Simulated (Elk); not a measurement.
# Ti2Sn (P6_3/mmc) in Elk: equation of state

Aim: energy against volume of Ti2Sn in PBEsol, for its equilibrium volume and stiffness.

Program: Elk 11.2.3 (patched build). These are calculated values, not measurements. Logs are shortened: lines on timing, memory, paths and dates and some standing lists are left out, and cuts for length are marked.

## Step 1: The structure

The structure is hexagonal, space group P6_3/mmc (No. 194). The conventional cell has a = 4.653 Å, b = 4.653 Å, c = 5.700 Å, α = 90.00°, β = 90.00°, γ = 120.00°. Around Sn (site symmetry -6m2) lie 11 Ti at 2.69 to 3.04 Å. Ti (site symmetry -3m) has 8 Ti at 2.85 to 3.04 Å and 6 Sn at 3.04 Å as nearest neighbours. Ti (site symmetry -6m2) is surrounded by 5 Sn at 2.69 to 2.85 Å and 6 Ti at 3.04 Å.

## Step 2: Equation of state, PBEsol, 16.74 Å³/atom (volume scaled by 0.94)

File elk.in:

```
tasks
  0

xctype
  22

rgkmax
  10.0

gmaxvr
  20.0

lmaxapw
  10

lmaxo
  10

nrmtscf
  1.5

nxlo
  2

lorbcnd
  .true.

nempty
  8

epspot
  1e-06

epsengy
  1e-05

maxscl
  120

stype
  3

swidth
  0.001837466

tforce
  .true.

sppath
  './'

avec
  8.61339844194 0.00000000000 0.00000000000
  -4.30669922087 7.45942186355 0.00000000000
  0.00000000000 0.00000000000 10.55155192751

atoms
  2
  'Sn.in'
  2
  0.6666666667 0.3333333333 0.7500000000   0.000 0.000 0.000
  0.3333333333 0.6666666667 0.2500000000   0.000 0.000 0.000
  'Ti.in'
  4
  0.0000000000 0.0000000000 0.5000000000   0.000 0.000 0.000
  0.0000000000 0.0000000000 0.0000000000   0.000 0.000 0.000
  0.6666666667 0.3333333333 0.2500000000   0.000 0.000 0.000
  0.3333333333 0.6666666667 0.7500000000   0.000 0.000 0.000

ngridk
  7 7 5
```

File Sn.in:

```
 'Sn'                                       : spsymb
 'tin'                                      : spname
  -50.0000                                  : spzn
   216395.0922                              : spmass
  0.282843E-06    2.4700    49.2770    600    : rminsp, rmt, rmaxsp, nrmt
  17                                        : nstsp
   1   0   1   2.00000  T                   : nsp, lsp, ksp, occsp, spcore
   2   0   1   2.00000  T
   2   1   1   2.00000  T
   2   1   2   4.00000  T
   3   0   1   2.00000  T
   3   1   1   2.00000  T
   3   1   2   4.00000  T
   3   2   2   4.00000  T
   3   2   3   6.00000  T
   4   0   1   2.00000  T
   4   1   1   2.00000  F
   4   1   2   4.00000  F
   4   2   2   4.00000  F
   4   2   3   6.00000  F
   5   0   1   2.00000  F
   5   1   1   1.00000  F
   5   1   2   1.00000  F
   1                                        : apword
    0.1500   0  F                           : apwe0, apwdm, apwve
   0                                        : nlx
   5                                        : nlorb
   0   2                                    : lorbl, lorbord
    0.1500   0  F                           : lorbe0, lorbdm, lorbve
    0.1500   1  F
   1   2                                    : lorbl, lorbord
    0.1500   0  F                           : lorbe0, lorbdm, lorbve
    0.1500   1  F
   2   2                                    : lorbl, lorbord
    0.1500   0  F                           : lorbe0, lorbdm, lorbve
    0.1500   1  F
   1   2                                    : lorbl, lorbord
    0.1500   0  F                           : lorbe0, lorbdm, lorbve
   -3.1993   0  T
   2   2                                    : lorbl, lorbord
    0.1500   0  F                           : lorbe0, lorbdm, lorbve
   -0.9327   0  T
```

File Ti.in:

```
 'Ti'                                       : spsymb
 'titanium'                                 : spname
  -22.0000                                  : spzn
   87256.20317                              : spmass
  0.426401E-06    2.2800    49.1981    500    : rminsp, rmt, rmaxsp, nrmt
   9                                        : nstsp
   1   0   1   2.00000  T                   : nsp, lsp, ksp, occsp, spcore
   2   0   1   2.00000  T
   2   1   1   2.00000  T
   2   1   2   4.00000  T
   3   0   1   2.00000  F
   3   1   1   2.00000  F
   3   1   2   4.00000  F
   3   2   2   2.00000  F
   4   0   1   2.00000  F
   1                                        : apword
    0.1500   0  F                           : apwe0, apwdm, apwve
   0                                        : nlx
   5                                        : nlorb
   0   2                                    : lorbl, lorbord
    0.1500   0  F                           : lorbe0, lorbdm, lorbve
    0.1500   1  F
   1   2                                    : lorbl, lorbord
    0.1500   0  F                           : lorbe0, lorbdm, lorbve
    0.1500   1  F
   2   2                                    : lorbl, lorbord
    0.1500   0  F                           : lorbe0, lorbdm, lorbve
    0.1500   1  F
   0   2                                    : lorbl, lorbord
    0.1500   0  F                           : lorbe0, lorbdm, lorbve
   -2.2872   0  T
   1   2                                    : lorbl, lorbord
    0.1500   0  F                           : lorbe0, lorbdm, lorbve
   -1.4164   0  T
```

Potentials or basis: APW+lo converged.

Command:

```sh
$ OMP_NUM_THREADS=8 elk
```

INFO.OUT:

```text
┌─────────────────────────┐
│ Elk code version 11.2.3 │
└─────────────────────────┘

All units are atomic (Hartree, Bohr, etc.)

┌─────────────────────────────────────────────────┐
│ Ground-state run starting from atomic densities │
└─────────────────────────────────────────────────┘

Lattice vectors :
   8.613398442       0.000000000       0.000000000
  -4.306699221       7.459421864       0.000000000
   0.000000000       0.000000000       10.55155193

Reciprocal lattice vectors :
  0.7294664643      0.4211576595      -0.000000000
   0.000000000      0.8423153191       0.000000000
   0.000000000      -0.000000000      0.5954749927

Unit cell volume      :    677.9474744
Brillouin zone volume :   0.3658841176

Muffin-tin inner radius fraction :   0.1000000000E-01

Nuclei treated as point charges

Species : 1 (Sn)
 parameters loaded from : Sn.in
 name : tin
 nuclear charge    :   -50.00000000
 electronic charge :    50.00000000
 atomic mass :    216395.0922
 muffin-tin radius :    2.470000000
 number of radial points in muffin-tin :    897
 inner part over the whole radius :   0.9960369939E-02
 number on inner part of muffin-tin    :    645
 approximate nuclear radius :   0.8828114845E-04
 number of mesh points to nuclear radius :    337
 atomic positions (lattice), magnetic fields (Cartesian) :
  1 :   0.16666667  0.33333333  0.25000000    0.00000000  0.00000000  0.00000000
  2 :  -0.16666667 -0.33333333 -0.25000000    0.00000000  0.00000000  0.00000000

Species : 2 (Ti)
 parameters loaded from : Ti.in
 name : titanium
 nuclear charge    :   -22.00000000
 electronic charge :    22.00000000
 atomic mass :    87256.20317
 muffin-tin radius :    2.280000000
 number of radial points in muffin-tin :    749
 inner part over the whole radius :   0.9932104802E-02
 number on inner part of muffin-tin    :    532
 approximate nuclear radius :   0.6805665174E-04
 number of mesh points to nuclear radius :    259
 atomic positions (lattice), magnetic fields (Cartesian) :
  1 :   0.50000000  0.00000000  0.00000000    0.00000000  0.00000000  0.00000000
  2 :   0.50000000  0.00000000  0.50000000    0.00000000  0.00000000  0.00000000
  3 :   0.16666667  0.33333333 -0.25000000    0.00000000  0.00000000  0.00000000
  4 :  -0.16666667 -0.33333333  0.25000000    0.00000000  0.00000000  0.00000000

Total number of atoms per unit cell :    6
Total muffin-tin volume :    324.8316912
 ratio of muffin-tin to unit cell volume :   0.4791399091

Spin treatment :
 spin-unpolarised

Number of Bravais lattice symmetries :   24
Number of crystal symmetries         :   24
Crystal has inversion symmetry
Real symmetric eigensolver will be used

k-point grid :      7     7     5
k-point offset :    0.000000000       0.000000000       0.000000000
k-point set is reduced with full crystal symmetry group
Total number of k-points :       24

Muffin-tin radius times maximum |G+k| :    10.00000000
 using average radius
Maximum |G+k| for APW functions       :    4.267425320
Maximum (1/2)|G+k|²                   :    9.105459431
Maximum |G| for potential and density :    20.00000000
Constant for pseudocharge density :   12
 order of it for each species :   19  19
 order of it for pair densities of each species (exact exchange by exxq0 0: 23) :   19  18
Radial integration step length :    1

G-vector grid sizes :     56    56    70
Number of G-vectors :    91615

Maximum angular momentum used for
 APW functions            :   10
 outer part of muffin-tin :   10
 inner part of muffin-tin :    2
[... 47 lines left out ...]
 nuclear-nuclear             :     -1920.3970768898
 electron-nuclear            :     -34399.750876645
 Madelung                    :     -19096.535324048
 xc potential                :     -643.96009792851
 exchange                    :     -479.27034793998
 correlation                 :     -10.548520695867
 electron entropic           :    -0.48257570805368E-03
 total energy                :     -15765.896647013
[... 12 lines left out ...]
 interstitial                :    11.31304766
 muffin-tins (core leakage)
  species : 1 (Sn)
   atom 1                    :    48.07768737     (  0.1582617910E-03)
   atom 2                    :    48.07768737     (  0.1582617910E-03)
  species : 2 (Ti)
   atom 1                    :    20.13596092     ( -0.7458129350E-06)
   atom 2                    :    20.13596092     ( -0.7458129350E-06)
   atom 3                    :    20.12982788     ( -0.7458042539E-06)
   atom 4                    :    20.12982788     ( -0.7458042539E-06)
 total in muffin-tins        :    176.6869523
 total calculated charge     :    187.9996894
 total charge                :    188.0000000
 error                       :   0.3105640795E-03

┌─────────────────┐
│ Loop number : 2 │
└─────────────────┘

Energies :
 Fermi                       :     0.26309037743543
 sum of occupied eigenvalues :     -9439.7338129024
 electron kinetic            :      16436.771412858
 core electron kinetic       :      15696.173415381
 Coulomb                     :     -31712.993201274
 Coulomb potential           :     -25232.422488990
 nuclear-nuclear             :     -1920.3970768898
 electron-nuclear            :     -34400.243192897
 Madelung                    :     -19096.781956779
 xc potential                :     -644.08273676992
 exchange                    :     -479.28385796457
 correlation                 :     -10.548597646985
 electron entropic           :    -0.48772237022133E-03
 total energy                :     -15766.054731750
[... 12 lines left out ...]
 interstitial                :    11.30470939
 muffin-tins (core leakage)
  species : 1 (Sn)
   atom 1                    :    48.07906007     (  0.1580748518E-03)
   atom 2                    :    48.07906007     (  0.1580748518E-03)
  species : 2 (Ti)
   atom 1                    :    20.13202488     ( -0.7458142779E-06)
   atom 2                    :    20.13202488     ( -0.7458142779E-06)
   atom 3                    :    20.13656036     ( -0.7458054494E-06)
   atom 4                    :    20.13656036     ( -0.7458054494E-06)
 total in muffin-tins        :    176.6952906
 total calculated charge     :    187.9996898
 total charge                :    188.0000000
 error                       :   0.3101822033E-03

RMS change in Kohn-Sham potential (target) :   0.1475747545     (  0.1000000000E-05)
Absolute change in total energy (target)   :   0.1580847377     (  0.1000000000E-04)

[... 15 loops left out; their totals and residuals stand in TOTENERGY.OUT and RMSDVS.OUT ...]

┌──────────────────┐
│ Loop number : 18 │
└──────────────────┘

Energies :
 Fermi                       :     0.39141165446821
 sum of occupied eigenvalues :     -9423.5364801592
 electron kinetic            :      16447.436333860
 core electron kinetic       :      15696.647862783
 Coulomb                     :     -31721.248968106
 Coulomb potential           :     -25227.245172977
 nuclear-nuclear             :     -1920.3970768898
 electron-nuclear            :     -34421.755195106
 Madelung                    :     -19107.626381618
 xc potential                :     -643.72764104257
 exchange                    :     -479.90571917763
 correlation                 :     -10.551545091649
 electron entropic           :    -0.72401238233505E-03
 total energy                :     -15764.270622528
[... 12 lines left out ...]
 interstitial                :    10.88077444
 muffin-tins (core leakage)
  species : 1 (Sn)
   atom 1                    :    48.16874940     (  0.1485304229E-03)
   atom 2                    :    48.16874940     (  0.1485304229E-03)
  species : 2 (Ti)
   atom 1                    :    20.15325362     ( -0.7458813069E-06)
   atom 2                    :    20.15325362     ( -0.7458813069E-06)
   atom 3                    :    20.23760975     ( -0.7458631668E-06)
   atom 4                    :    20.23760975     ( -0.7458631668E-06)
 total in muffin-tins        :    177.1192256
 total calculated charge     :    187.9997086
 total charge                :    188.0000000
 error                       :   0.2913787564E-03

RMS change in Kohn-Sham potential (target) :   0.2121824427E-07 (  0.1000000000E-05)
Absolute change in total energy (target)   :   0.9962170225E-05 (  0.1000000000E-04)

Convergence targets achieved

┌──────────────────┐
│ Loop number : 19 │
└──────────────────┘

Energies :
 Fermi                       :     0.39141165357471
 sum of occupied eigenvalues :     -9423.5364800762
 electron kinetic            :      16447.436333511
 core electron kinetic       :      15696.647862700
 Coulomb                     :     -31721.248967443
 Coulomb potential           :     -25227.245172729
 nuclear-nuclear             :     -1920.3970768898
 electron-nuclear            :     -34421.755194179
 Madelung                    :     -19107.626381078
 xc potential                :     -643.72764085833
 exchange                    :     -479.90571914987
 correlation                 :     -10.551545090410
 electron entropic           :    -0.72401234678058E-03
 total energy                :     -15764.270622184
[... 12 lines left out ...]
 interstitial                :    10.88077441
 muffin-tins (core leakage)
  species : 1 (Sn)
   atom 1                    :    48.16874942     (  0.1485304225E-03)
   atom 2                    :    48.16874942     (  0.1485304225E-03)
  species : 2 (Ti)
   atom 1                    :    20.15325368     ( -0.7458817777E-06)
   atom 2                    :    20.15325368     ( -0.7458817777E-06)
   atom 3                    :    20.23760969     ( -0.7458640923E-06)
   atom 4                    :    20.23760969     ( -0.7458640923E-06)
 total in muffin-tins        :    177.1192256
 total calculated charge     :    187.9997086
 total charge                :    188.0000000
 error                       :   0.2913787529E-03

┌──────────────────────────────┐
│ Self-consistent loop stopped │
└──────────────────────────────┘

Warning : core states of species 1 leak from the muffin-tin :   0.1485304225E-03

Wrote STATE.OUT

Warning : forces can be off the total's slope at a low rgkmax or by a GGA

Forces :
 species :    1 (Sn)
  atom :    1
   Hellmann-Feynman          :    -0.00000000    0.00000000    0.00000000
   IBS                       :     0.00000000    0.00000000   -0.00000000
   total force               :     0.00000000    0.00000000   -0.00000000
   total magnitude           :     0.00000000
  atom :    2
   Hellmann-Feynman          :     0.00000000    0.00000000    0.00000000
   IBS                       :    -0.00000000   -0.00000000   -0.00000000
   total force               :     0.00000000   -0.00000000   -0.00000000
   total magnitude           :     0.00000000
 species :    2 (Ti)
  atom :    1
   Hellmann-Feynman          :    -0.00000000    0.00000000    0.00000000
   IBS                       :     0.00000000   -0.00000000   -0.00000000
   total force               :    -0.00000000   -0.00000000    0.00000000
   total magnitude           :     0.00000000
  atom :    2
   Hellmann-Feynman          :    -0.00000000    0.00000000   -0.00000000
   IBS                       :     0.00000000   -0.00000000    0.00000000
   total force               :    -0.00000000   -0.00000000    0.00000000
   total magnitude           :     0.00000000
  atom :    3
   Hellmann-Feynman          :    -0.00000000    0.00000000   -0.00000000
   IBS                       :     0.00000000   -0.00000000    0.00000000
   total force               :     0.00000000   -0.00000000   -0.00000000
   total magnitude           :     0.00000000
  atom :    4
   Hellmann-Feynman          :     0.00000000   -0.00000000    0.00000000
   IBS                       :    -0.00000000    0.00000000    0.00000000
   total force               :    -0.00000000    0.00000000    0.00000000
   total magnitude           :     0.00000000
```

Wall time 3.9 min (8 threads of AMD EPYC 7R43 (Zen 3), shared host); peak memory 1.9 GiB.

What came out:

* Free energy: -428967.6568 eV
* Band gap on the k mesh: 0.13 eV, direct

Caveat: spin-orbit coupling is left out, which moves the levels of the heavy elements; an odd mesh through Γ misses points on the zone boundary, where band edges often lie; some core charge leaks from the spheres.

## Step 3: Equation of state, PBEsol, 17.10 Å³/atom (volume scaled by 0.96)

elk.in: that of step 2 with these lines changed.

```diff
@@ -52,5 +52,5 @@
 avec
-  8.61339844194 0.00000000000 0.00000000000
-  -4.30669922087 7.45942186355 0.00000000000
-  0.00000000000 0.00000000000 10.55155192751
+  8.67405817584 0.00000000000 0.00000000000
+  -4.33702908801 7.51195473425 0.00000000000
+  0.00000000000 0.00000000000 10.62586107951
```

Sn.in is that of step 2.

Ti.in is that of step 2.

Potentials or basis: APW+lo converged.

Command:

```sh
$ OMP_NUM_THREADS=8 elk
```

It took 4 min on 8 threads of AMD EPYC 7R43 (Zen 3), shared host; peak memory 1.9 GiB.

The run converged. Its results:

* Free energy: -428967.7439 eV
* Band gap on the k mesh: 0.13 eV, direct

Caveat: spin-orbit coupling is left out, which moves the levels of the heavy elements; an odd mesh through Γ misses points on the zone boundary, where band edges often lie; some core charge leaks from the spheres.

## Step 4: Equation of state, PBEsol, 17.46 Å³/atom (volume scaled by 0.98)

elk.in: that of step 3 with these lines changed.

```diff
@@ -52,5 +52,5 @@
 avec
-  8.67405817584 0.00000000000 0.00000000000
-  -4.33702908801 7.51195473425 0.00000000000
-  0.00000000000 0.00000000000 10.62586107951
+  8.73388115715 0.00000000000 0.00000000000
+  -4.36694057867 7.56376295583 0.00000000000
+  0.00000000000 0.00000000000 10.69914519588
```

Sn.in is that of step 3.

Ti.in is that of step 3.

Command:

```sh
$ OMP_NUM_THREADS=8 elk
```

It took 3.7 min on 8 threads of AMD EPYC 7R43 (Zen 3), shared host; peak memory 1.9 GiB.

It converged, with:

```
Free energy            : -428967.7905 eV
Band gap on the k mesh : 0.13 eV, direct
```

Caveat: spin-orbit coupling is left out, which moves the levels of the heavy elements; an odd mesh through Γ misses points on the zone boundary, where band edges often lie; some core charge leaks from the spheres.

## Step 5: Equation of state, PBEsol, 17.81 Å³/atom

elk.in: that of step 4 with these lines changed.

```diff
@@ -52,5 +52,5 @@
 avec
-  8.73388115715 0.00000000000 0.00000000000
-  -4.36694057867 7.56376295583 0.00000000000
-  0.00000000000 0.00000000000 10.69914519588
+  8.79289565788 0.00000000000 0.00000000000
+  -4.39644782894 7.61487101254 0.00000000000
+  0.00000000000 0.00000000000 10.77143891037
```

Sn.in is that of step 4.

Ti.in is that of step 4.

Command:

```sh
$ OMP_NUM_THREADS=8 elk
```

Run time: 3.8 min. Hardware: 8 threads of AMD EPYC 7R43 (Zen 3), shared host; peak memory 1.9 GiB.

Results (log left out):

```yaml
Free_energy: -428967.8006 eV
Band_gap_on_the_k_mesh: 0.12 eV, indirect (least direct gap 0.14 eV)
```

Caveat: spin-orbit coupling is left out, which moves the levels of the heavy elements; an odd mesh through Γ misses points on the zone boundary, where band edges often lie; some core charge leaks from the spheres.

## Step 6: Equation of state, PBEsol, 18.17 Å³/atom (volume scaled by 1.02)

elk.in: that of step 5 with these lines changed.

```diff
@@ -52,5 +52,5 @@
 avec
-  8.79289565788 0.00000000000 0.00000000000
-  -4.39644782894 7.61487101254 0.00000000000
-  0.00000000000 0.00000000000 10.77143891037
+  8.85112845205 0.00000000000 0.00000000000
+  -4.42556422602 7.66530209167 0.00000000000
+  0.00000000000 0.00000000000 10.84277502183
```

Sn.in is that of step 5.

Ti.in is that of step 5.

Potentials or basis: APW+lo converged.

Command:

```sh
$ OMP_NUM_THREADS=8 elk
```

Run time: 3.8 min. Hardware: 8 threads of AMD EPYC 7R43 (Zen 3), shared host; peak memory 2 GiB.

Results (log left out):

- Free energy: -428967.7780 eV
- Band gap on the k mesh: 0.12 eV, indirect (least direct gap 0.14 eV)

Caveat: spin-orbit coupling is left out, which moves the levels of the heavy elements; an odd mesh through Γ misses points on the zone boundary, where band edges often lie; some core charge leaks from the spheres.

[end of part 1 of 2]
